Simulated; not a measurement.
Input and command of a plane-wave DFT calculation:

```yaml
crystal:
  lattice:
    - [2.2648217398, -4.0249641972, 0.045723448]
    - [2.3540999498, 4.0770787125, 0.0554485719]
    - [0.1621092928, 0.0090961133, 7.4076497187]
  atoms:
    - { symbol: K, position: [0.7803459488, 0.3353346286, 0.2962795351] }
    - { symbol: K, position: [0.2196540512, 0.6646653714, 0.7037204649] }
basis:
  ecutwfc: 420
kpoints:
  mp_grid: { grid: [8, 8, 6] }
hamiltonian:
  xc: pbesol
scf:
  occupations: { method: gaussian, width: 0.15 }
output:
  forces: true
  stress: true
  eigenvalues: true
relax:
  adjacent_minimum: "off"
  f_tol: 0.01
  max_steps: 80
  cell: { stress_tol: 0.1 }
```

```bash
dft run input.yaml --threads 1 --pin off --max-ram 2560MiB --backend cpu --events-out ev --progress --plain --runs-dir out
```

Processor: Arm Neoverse V2, 1 thread, on a host shared with other jobs.

Task: How long does it run, and how much memory does it take?

Result: About 2.5 min on 1 thread of Arm Neoverse V2 (shared host), peak memory 0.65 GiB. It solves 13 bands at 196 k points (the mesh reduced by the symmetry that the task leaves, which can be less than the crystal's) with about 2799 plane waves (on the last cell), in 55 SCF iterations over 9 ionic steps.
